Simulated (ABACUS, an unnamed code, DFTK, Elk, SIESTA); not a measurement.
# Fitting the PBE energy curve of LiH

```
CELL_PARAMETERS angstrom
0.00000 2.03675 2.03675
2.03675 0.00000 2.03675
2.03675 2.03675 0.00000
ATOMIC_POSITIONS crystal
Li 0.00000 0.00000 0.00000
H 0.50000 0.50000 0.50000
```

The cell was scaled at fixed shape and fractions and run with SIESTA, files PseudoDojo sr-pbe-0.4.1-standard, DZP (energy shift 0.003 Ry; two zetas on semicore shells); PBE, k mesh 11 × 11 × 11 on the cell of 2 atoms, fermi-dirac occupations of 0.05 eV, no spin polarisation, no spin-orbit coupling. Energies are those that the program minimises, any entropy of the smearing included.

| V (Å³/atom) | energy over the lowest row (meV/atom) |
| --- | --- |
| 7.9422 | 0.041 |
| 8.1112 | 0.000 |
| 8.2802 | 0.736 |
| 8.4492 | 2.339 |
| 8.6181 | ? |
| 8.7871 | 7.094 |
| 8.9561 | 10.262 |

Fit the third-order Birch-Murnaghan form, give V0, B0 and B′, and predict the energy left open.

With y = (V0/V)^(2/3), E = E0 + (9 V0 B0/16) [(y - 1)³ B′ + (y - 1)² (6 - 4y)]. Least squares through the rows shown give V0 = 8.0358 Å³/atom, E0 = -0.101 meV, B0 = 40.66 GPa (1 eV/Å³ = 160.218 GPa) and B′ = 6.06, with a largest miss of 0.042 meV. At V = 8.6181 the form with these constants gives 4.439 meV; the run gave 4.426 meV an atom. Other set-ups at this level, from all their volumes (Å³/atom, GPa): ABACUS, PseudoDojo NC SR 0.4.1 PBE standard, plane waves: V0 8.042, B0 36.3; the unnamed code, unnamed-code PAW (earlier soft set): V0 8.045, B0 36.44; DFTK, PseudoDojo SR PBE 0.4.1 standard (PBE): V0 8.044, B0 36.28; Elk, all-electron APW+lo, large basis: V0 8.039, B0 36.08. Measured volume: 8.508 Å³/atom (a printed reference work), so the fit lies -5.6 % from it. The runs are for a static lattice.

Wall times with 2 atoms in the input: PBE equation of state in the unnamed code, 3.7 s on one thread. The times give a sense of scale. The hosts were shared, so the times are rough. The unnamed code was a development build.
